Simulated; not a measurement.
# AgI: I-127 NMR of the central transition

Cell: a Materials Project structure (computed, not necessarily an observed phase).

```
Ag I
1.0
     4.47139    0.00000    0.00000
     0.00000    4.47139    0.00000
     0.00000    0.00000    6.64540
Ag I
2 2
Direct
  0.00000 0.00000 0.00000
  0.50000 0.50000 0.00000
  0.00000 0.50000 0.72082
  0.50000 0.00000 0.27918
```

Atoms are numbered from 1 in the order listed; like atoms form one site, named after its first atom.

The numbers come from a DFT calculation (PBE, plane waves and PAW, scalar-relativistic, 420 eV cutoff, Γ-centred 6×6×4 k-points, Fermi–Dirac smearing 0.02 eV).

I-127 has I = 5/2 and Q = -688.2 mb (Pyykkö 2018); at 28.2 T its Larmor frequency is ν₀ = 241.9 MHz (from the bare nuclear moment; shielding lowers the observed one by a per cent or two). Only the quadrupole interaction is simulated: positions count from each site's isotropic chemical shift, and shift anisotropy, dipolar and J coupling are left out.

Q: Give C_Q, η, the quadrupolar product P_Q = |C_Q|(1 + η²/3)^½, the second-order isotropic shift and the breadth of the pattern (static powder) for each I site.

A: 

```json
{"site": "I", "first shell": "4 Ag at 2.91 Å", "C_Q (MHz)": "-264", "η": "0.00", "P_Q (MHz)": "264", "δ_QIS (ppm)": "-7146", "breadth (kHz)": "9003"}
```

δ_QIS = −(ν_Q²/30ν₀²)[I(I+1) − 3/4](1 + η²/3) × 10⁶ ppm with ν_Q = 3|C_Q|/[2I(2I−1)]; it falls as 1/B₀² in ppm, and the breadth as 1/B₀ in kHz.

An axis of threefold or higher order runs through I, so V_zz lies along it and η is zero.

With ν_Q/ν₀ up to 0.16, terms beyond second order are no longer negligible.

Without spin–orbit coupling the gradients at and beside I can be off by some per cent, at some sites by more.

Timing: the run behind this (4 atoms in its input) took 15 s of wall time on one thread of Arm Neoverse V1. Launch command: `dft run input.yaml --threads 1 --pin off --max-ram 3072MiB --backend cpu --events-out ev --progress --plain --runs-dir out`. The host was shared with other jobs. The program was a development build.
